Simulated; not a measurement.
**From three elastic constants to directional properties of ZnSe2**

All numbers below come from DFT PBEsol, scalar-relativistic, plane waves, PAW. Cutoff 420 eV, 4×4×4 k-points (Γ-centred), fixed occupations. No spin polarisation.

The cell, relaxed at this level:
```xyz
12
Lattice="6.2388 0.0000 0.0000 0.0000 6.2388 0.0000 0.0000 0.0000 6.2388" Properties=species:S:1:pos:R:3 pbc="T T T"
Zn    3.1194    3.1194    0.0000
Zn    3.1194    0.0000    3.1194
Zn    0.0000    3.1194    3.1194
Zn    0.0000    0.0000    0.0000
Se    0.6861    5.5528    2.4334
Se    5.5528    2.4334    0.6861
Se    2.4334    0.6861    5.5528
Se    3.8055    3.8055    3.8055
Se    5.5528    0.6861    3.8055
Se    0.6861    3.8055    5.5528
Se    3.8055    5.5528    0.6861
Se    2.4334    2.4334    2.4334
```

With ions relaxed, on the cubic axes: C11 = 95.3, C12 = 55.1, C44 = 39.4 GPa. The density is 6.108 g/cm³. Zone-centre modes weren't checked beside this run.

Question: Is the crystal stable against strain, and how anisotropic is it?

Answer: Born's conditions hold: C11 + 2C12 = 205.6, C11 − C12 = 40.2 and C44 = 39.4 GPa are all positive. B = (C11 + 2C12)/3 = 68.5 GPa. The two shear moduli are C44 and C′ = (C11 − C12)/2 = 20.1 GPa, so Zener's ratio is A = C44/C′ = 1.96: the tetragonal shear C′ is the soft one, as in many fcc and bcc metals and zincblende crystals. The Cauchy pressure C12 − C44 is 15.8 GPa; it would vanish for pair forces between atoms on inversion centres at zero pressure, and a positive value is usual with metallic or many-body binding, and where atoms off inversion centres relax under shear, which lowers C44.

Question: Give the sound speeds along the three symmetry directions.

Answer: The Christoffel equation gives ρv² for each branch:
| direction | branch | ρv² | GPa | v (m/s) |
| --- | --- | --- | --- | --- |
| [100] | L | C11 | 95.3 | 3950 |
| [100] | T (×2) | C44 | 39.4 | 2538 |
| [110] | L | (C11 + C12 + 2C44)/2 | 114.6 | 4331 |
| [110] | T, u ∥ [001] | C44 | 39.4 | 2538 |
| [110] | T, u ∥ [1-10] | (C11 − C12)/2 | 20.1 | 1814 |
| [111] | L | (C11 + 2C12 + 4C44)/3 | 121.0 | 4450 |
| [111] | T (×2) | (C11 − C12 + C44)/3 | 26.5 | 2083 |

Question: How does Young's modulus depend on direction?

Answer: Inverting gives S11 = 18.210, S12 = -6.672, S44 = 25.413 TPa⁻¹. Along a unit vector (l, m, n), 1/E = S11 − 2(S11 − S12 − S44/2)(l²m² + m²n² + n²l²), where the last bracket is 0, 1/4 and 1/3 for [100], [110] and [111]: E = 55, 82 and 99 GPa. With A > 1 the body diagonal is stiffest. For a film on (001), the biaxial modulus is C11 + C12 − 2C12²/C11 = 87 GPa and the normal strain is −2C12/C11 = -1.16 times the in-plane one.

Cost: 1 run of about 15 core-minutes, on Arm Neoverse V2 (shared hosts).

The cell is a pyrite-type diselenide, with covalent Se–Se dumbbells along the body diagonals and zinc octahedrally surrounded by selenium. It resists volume change far better than tetragonal shear, with B at 68.5 GPa against 20.1 GPa for C′. Iron pyrite has the opposite anisotropy, with C′ above C44. The difference probably lies in the metal d shell: low-spin iron leaves the σ-antibonding e_g states empty and forms stiff, directional bonds, whereas in zinc they are filled and the metal–anion bonding is weaker and more ionic. Tetragonal strain also leaves the body diagonals unchanged in length to first order, so it can be taken up largely by bending and dumbbell rotation, without stretching the strong Se–Se bonds.

The positive Cauchy pressure is no evidence of metallic binding here, since selenium sits off the inversion centres and is free to shift under shear. Nor does elastic stability imply thermodynamic stability: ZnSe2 is a high-pressure synthesis product, and decomposition into ZnSe and selenium remains untested.
